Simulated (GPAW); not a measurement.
Runs of GPAW 26.7.0 on MgS. The structure is cubic, space group F-43m (No. 216). Conventional cell: a = 5.666 Å, b = 5.666 Å, c = 5.666 Å, α = 90.00°, β = 90.00°, γ = 90.00°. S (site symmetry -43m) has 4 Mg at 2.45 Å as nearest neighbours. Around Mg (site symmetry -43m) lie 4 S at 2.45 Å. The cell comes from a database or a generator and needn't be the stable form of this composition.

```tsv
task	level	potentials or basis	cell	k mesh	cutoff (eV)	smearing	maxiter	optimizer	fmax	max steps	target pressure	other keys	mesh quality	gap on the mesh (eV)	pressure (GPa)
relaxation of cell and atoms	PBEsol	PAW data sets generated in the run's folder for this functional, pw	relaxed to 30 GPa	8 × 8 × 8	800	fermi-dirac 0.05 eV	150	BFGS	0.02 eV/Å	60	30 GPa	-	not flagged	3.29	30.0
relaxation of cell and atoms	PBEsol	PAW data sets generated in the run's folder for this functional, pw	relaxed to 2 GPa	8 × 8 × 8	800	fermi-dirac 0.05 eV	150	BFGS	0.02 eV/Å	60	2 GPa	-	not flagged	(b)	2.1
relaxation of cell and atoms	PBEsol	PAW data sets generated in the run's folder for this functional, pw	relaxed to 20 GPa	8 × 8 × 8	800	fermi-dirac 0.05 eV	150	BFGS	0.02 eV/Å	60	20 GPa	-	not flagged	3.42	20.0
single point	PBEsol	PAW data sets generated in the run's folder for this functional, pw	as given	7 × 7 × 7	600	fermi-dirac 0.05 eV	120	-	-	-	-	-	not flagged	3.28	-0.4
relaxation of cell and atoms	PBEsol	PAW data sets generated in the run's folder for this functional, pw	relaxed to 5 GPa	8 × 8 × 8	800	fermi-dirac 0.05 eV	150	BFGS	0.02 eV/Å	60	5 GPa	-	not flagged	3.63	5.0
relaxation of cell and atoms	PBEsol	PAW data sets generated in the run's folder for this functional, pw	relaxed	8 × 8 × 8	800	fermi-dirac 0.05 eV	150	BFGS	0.02 eV/Å	60	-	-	not flagged	(a)	0.0
```

Alike in all rows: no spin polarisation.

Q: Estimate the missing entries.

A: (a) 3.31; (b) 3.48.

Caveats: the real-space grid changes only in steps as the cell moves (some runs); the cutoff is short for stress and forces, so pressures can be off by a GPa or more (some runs).

A k mesh can miss the band edges.

Wall-clock times with 2 atoms in the input: PBEsol single point, 23 s on one thread of AMD EPYC 7R43 (Zen 3); PBEsol cell relaxation (5 runs), 56 to 86 s each on one thread of Arm Neoverse V1. This isn't a like-for-like benchmark. The hosts were shared, so the times are rough.
